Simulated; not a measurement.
ErC2:

```
Er C
1.0
    -1.81286    1.81286    3.07409
     1.81286   -1.81286    3.07409
     1.81286    1.81286   -3.07409
Er C
1 2
Direct
  0.00000 0.00000 0.00000
  0.39385 0.39385 0.00000
  0.60615 0.60615 0.00000
```

The cell comes from a database or a generator and needn't be the stable form of this composition.

Alike in all runs: program unnamed; functional PBEsol; potentials or basis built-in PAW; cutoff 420 eV (not typed: the program's choice for these potentials); k mesh 10 × 10 × 10; occupations fermi-dirac, width 0.05 eV.

Starts and where they ended:

```tsv
start	free energy over the lowest (meV/atom)	net moment (μB)	site or absolute moments (μB)	gap
collinear spin, ferromagnetic start of up to 3 μB	0.0	2.51	Er +2.56; C -0.00	none (metal or under the smearing width)
collinear spin, random start of up to 0.6 μB	0.0	-2.51	Er -2.56; C +0.00	none (metal or under the smearing width)
no spin polarisation	405.4	-	-	none (metal or under the smearing width)
collinear spin, ferromagnetic start of up to 4.5 μB	0.0	2.51	Er +2.56; C -0.00	none (metal or under the smearing width)
```

Allowing spin polarisation gains 405 meV/atom. A still lower state may exist.

Caveats: without U or exact exchange the f levels are misplaced, which can close gaps and shift moments and volumes; the magnetic or orbital state may not be the lowest (some runs); spin-orbit coupling is left out, which moves the levels of the heavy elements (some runs); forces of over 1 eV/Å show positions far from the minimum, so gaps and moduli don't describe the material at rest (some runs).

Time and hardware: 4 timed runs behind this (PBEsol single point; inputs of 3 atoms) needed 1.8 s to 2 min of wall time each, on 2 threads of Intel Xeon 6975P-C (Granite Rapids). Launch command: `dft run input.yaml --threads 2 --pin off --max-ram 5632MiB --backend cpu --events-out ev --progress --plain --runs-dir out`. The hosts were shared, and the program was a development build.
